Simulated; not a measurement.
## Cs4PbBr6: field gradients at two levels of theory

Cell: a refined structure from the COD, its atoms then relaxed with PBE in this cell.

```cif
data_Cs4PbBr6
_symmetry_space_group_name_H-M 'R-3c:H'
_symmetry_Int_Tables_number 167
_cell_length_a 13.7222
_cell_length_b 13.7222
_cell_length_c 17.2990
_cell_angle_alpha 90.000
_cell_angle_beta 90.000
_cell_angle_gamma 120.000
loop_
_atom_site_label
_atom_site_type_symbol
_atom_site_symmetry_multiplicity
_atom_site_Wyckoff_symbol
_atom_site_fract_x
_atom_site_fract_y
_atom_site_fract_z
Cs1 Cs 18 e 0.0429 0.3333 0.5833
Cs7 Cs 6 a 0.0000 0.0000 0.2500
Pb Pb 6 b 0.0000 0.0000 0.0000
Br Br 36 f 0.3632 0.5023 0.5643
```

One atom of each set is listed; the run and its k-mesh use a cell of 22 atoms with edges of 9.80, 9.80, 9.80 Å.

First run. The numbers come from a DFT calculation (PBE, plane waves and PAW, scalar-relativistic, 420 eV cutoff, Γ-centred 3×3×3 k-points, Fermi–Dirac smearing 0.02 eV).

| site | V_zz (10²¹ V/m²) | η |
| --- | --- | --- |
| Cs1 | -2.94 | 0.18 |
| Cs7 | -7.07 | 0.00 |
| Pb | -1.16 | 0.00 |
| Br | 11.05 | 0.17 |

Second run. The same atoms and settings, except that the functional is r2SCAN and the cutoff is 500 eV.

**Question.** What does the second run give?

**Answer.** 

| site | V_zz | η | change of V_zz |
| --- | --- | --- | --- |
| Cs1 | -3.01 | 0.17 | -0.07 |
| Cs7 | -7.40 | 0.00 | -0.33 |
| Pb | -1.11 | 0.00 | +0.05 |
| Br | 10.56 | 0.20 | -0.49 |

The largest change of V_zz is on Br, from 11.05 to 10.56. In per cent, |V_zz| changes by +3 to +5 on Cs, -4 on Pb, -4 on Br (all sites that start above 0.5).

Spin–orbit coupling is left out, which by the program's warning shifts gradients at and beside Pb by some per cent, and by up to a factor of two.

Run times: of two timed runs behind this (inputs of 22 atoms), the shorter took 1.8 min of wall time and the longer 2.4 min, on one thread of Arm Neoverse V2. Launch command: `dft run input.yaml --threads 1 --pin off --max-ram 3072MiB --backend cpu --events-out ev --progress --plain --runs-dir out`. The hosts were shared, and the program was a development build.
